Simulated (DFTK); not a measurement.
# Ir in DFTK: the effect of pseudo set

The system is Ir.

```xyz
1
Lattice="0.0000 1.9156 1.9156 1.9156 0.0000 1.9156 1.9156 1.9156 0.0000" Properties=species:S:1:pos:R:3 pbc="T T T"
Ir    0.0000    0.0000    0.0000
```

Alike in all runs:

```yaml
Program: DFTK 0.8.2
Task: single point
Functional: PBE
k_mesh: 12 × 12 × 12
Occupations: fermi-dirac, width 0.05 eV
Spin: no spin polarisation
```

| pseudo set | cutoff | pressure (GPa) |
| --- | --- | --- |
| dojo.nc.sr.pbe.v0_4_1.standard.upf (PBE) | 925 eV | 10.3 |
| dojo.nc.sr.pbe.v0_5.standard.upf (PBE) | 925 eV | 10.3 |
| dojo.nc.sr.pbe.v0_5.stringent.upf (PBE) | 925 eV | 10.3 |
| SG15 1.2 (PBE) | 1225 eV | 10.5 |
| SPMS 1.0 (PBE) | 1225 eV | 10.5 |
| in-house norm-conserving set (PBE, scalar relativistic) | 925 eV | ? |
| cp2k.nc.sr.pbe.v0_1.largecore.gth (PBE, GTH, large core) | 1034 eV | 29.2 |

Task: What does the run with pseudo set in-house norm-conserving set (PBE, scalar relativistic) give?

Result: Pressure 11.3 GPa.

Caveats: the pressure on the cell as given is tens of GPa (some runs); GTH potentials come without recommended cutoffs, and this one wasn't checked for convergence (some runs); this set keeps more shells in the core, which shifts pressures and gaps (some runs).

The runs don't all hold the same shells in valence.

Time and hardware: 7 timed runs behind this (PBE single point) took 59 s to 3.2 min of wall time each (median 1.9 min), on one thread of Intel Xeon Platinum 8259CL (Skylake/Cascade Lake). Launch command: `julia --threads=1 run.jl`. The hosts were shared with other jobs.
